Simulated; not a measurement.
# Fe2GeO4: two electronic states of one cell

Aim: solve Fe2GeO4 (a database entry, slightly rescaled) from each of its saved states, at one geometry and mesh, and see which is lowest and how they differ.

All numbers below are computed with an electronic-structure code (DFT, PBEsol, plane waves, PAW).

## Step 1: The system as given

It takes space group Fd-3m (No. 227, cubic). Conventional cell: a = 8.417 Å, b = 8.417 Å, c = 8.417 Å, α = 90.00°, β = 90.00°, γ = 90.00°. Ge (site symmetry -43m) has 4 O at 1.77 Å as nearest neighbours. Around Fe (site symmetry -3m) lie 6 O at 2.13 Å. O (site symmetry 3m) has 1 Ge at 1.77 Å and 3 Fe at 2.13 Å as nearest neighbours.

In its conventional cell, by symmetry (the run takes the cell typed in the input):

```cif
data_structure
_symmetry_space_group_name_H-M 'Fd-3m:1'
_symmetry_Int_Tables_number 227
_cell_length_a 8.4169
_cell_length_b 8.4169
_cell_length_c 8.4169
_cell_angle_alpha 90.000
_cell_angle_beta 90.000
_cell_angle_gamma 90.000
_cell_volume 596.28
loop_
_atom_site_label
_atom_site_type_symbol
_atom_site_symmetry_multiplicity
_atom_site_Wyckoff_symbol
_atom_site_fract_x
_atom_site_fract_y
_atom_site_fract_z
_atom_site_occupancy
Ge1 Ge 8 b 0.75000 0.75000 0.75000 1
Fe1 Fe 16 c 0.12500 0.12500 0.12500 1
O1 O 32 e 0.87160 0.87160 0.87160 1
```

The states: A, Fe3 up, Fe4 down, Fe5 up, Fe6 down (collinear spin); B, Fe3 down, Fe4 down, Fe5 down, Fe6 down (collinear spin). Each run reads its own saved solution as saved_state.

## Step 2: State A: the run

Contents of input.yaml:

```yaml
crystal:
  lattice:
    - [0.0, 4.20843206, 4.20843206]
    - [4.20843206, 0.0, 4.20843206]
    - [4.20843206, 4.20843206, 0.0]
  atoms:
    - { symbol: Ge, position: [0.125, 0.125, 0.125], spin: 0.0 }
    - { symbol: Ge, position: [0.875, 0.875, 0.875], spin: 0.0 }
    - { symbol: Fe, position: [0.5, 0.5, 0.5], spin: 4.0 }
    - { symbol: Fe, position: [0.0, 0.5, 0.5], spin: -4.0 }
    - { symbol: Fe, position: [0.5, 0.5, 0.0], spin: 4.0 }
    - { symbol: Fe, position: [0.5, 0.0, 0.5], spin: -4.0 }
    - { symbol: O, position: [0.2466, 0.2466, 0.2466], spin: 0.0 }
    - { symbol: O, position: [0.2398, 0.7534, 0.7534], spin: 0.0 }
    - { symbol: O, position: [0.2466, 0.2466, 0.7602], spin: 0.0 }
    - { symbol: O, position: [0.7534, 0.2398, 0.7534], spin: 0.0 }
    - { symbol: O, position: [0.7602, 0.2466, 0.2466], spin: 0.0 }
    - { symbol: O, position: [0.7534, 0.7534, 0.7534], spin: 0.0 }
    - { symbol: O, position: [0.2466, 0.7602, 0.2466], spin: 0.0 }
    - { symbol: O, position: [0.7534, 0.7534, 0.2398], spin: 0.0 }
kpoints:
  mp_grid: { grid: [5, 5, 5], shift: [0, 0, 0] }
magnetization:
  spin_polarized: true
scf:
  occupations: { method: fermi_dirac, width: 0.0168 }
  lower_state_search: "off"
  max_iter: 200
hamiltonian:
  pseudopotentials: { kind: paw }
  xc: pbesol
basis:
  ecutwfc: 420
  fft_grid_basis: typed
output:
  forces: true
  stress: true
  eigenvalues: true
  bader: true
  populations: true
  elf: true
  write_potential: true
  volumetric_format: npy
  dos:
    e_range: [-12, 8]
    de: 0.05
    projected: { site_lists: { Fe: [Fe], Ge: [Ge], O: [O] } }
checkpoint:
  read: saved_state
```

## Step 4: Run from state B

Edit input.yaml of step 2 so:

```diff
@@ -22,2 +22,13 @@
   mp_grid: { grid: [5, 5, 5], shift: [0, 0, 0] }
+  band_path:
+    path:
+      - [0.0, 0.0, 0.0]
+      - [0.5, 0.0, 0.5]
+      - [0.625, 0.25, 0.625]
+      - [0.375, 0.375, 0.75]
+      - [0.0, 0.0, 0.0]
+      - [0.5, 0.5, 0.5]
+      - [0.5, 0.25, 0.75]
+      - [0.5, 0.0, 0.5]
+    npoints: 8
 magnetization:
```

(Steps that only read results are left out.)

What does the calculation give? Wanted: for each run, free energy; largest site moment; size of the net moment; gap; pressure; largest force.

**Answer**, as computed:

| state | free energy (meV/atom) | largest site moment (μB) | size of the net moment (μB/cell) | gap (eV) | pressure (GPa) | largest force (eV/Å) | SCF cycles |
| --- | --- | --- | --- | --- | --- | --- | --- |
| A | 49.0 | 3.36 | 0.00 | metal | -2.6 | 0.86 | 14 |
| B | 0.0 | 3.41 | 16.01 | half-metal | -4.1 | 0.71 | 15 |

State B wins by 49.0 meV per atom over A. They differ in kind: A is a metal, B is a half-metal. At the same volume their pressures differ by 1.4 GPa. Every run converged, so convergence alone does not show that a state is the lowest.

Keep in mind: a 3d oxide or halide that comes out metallic without a U or exact exchange, which may be an insulator in nature.

Run times: of two timed runs behind this (inputs of 14 atoms), the shorter needed 2 min of wall time and the longer 2.5 min, on 2 threads (processor not recorded). The program was a development build.
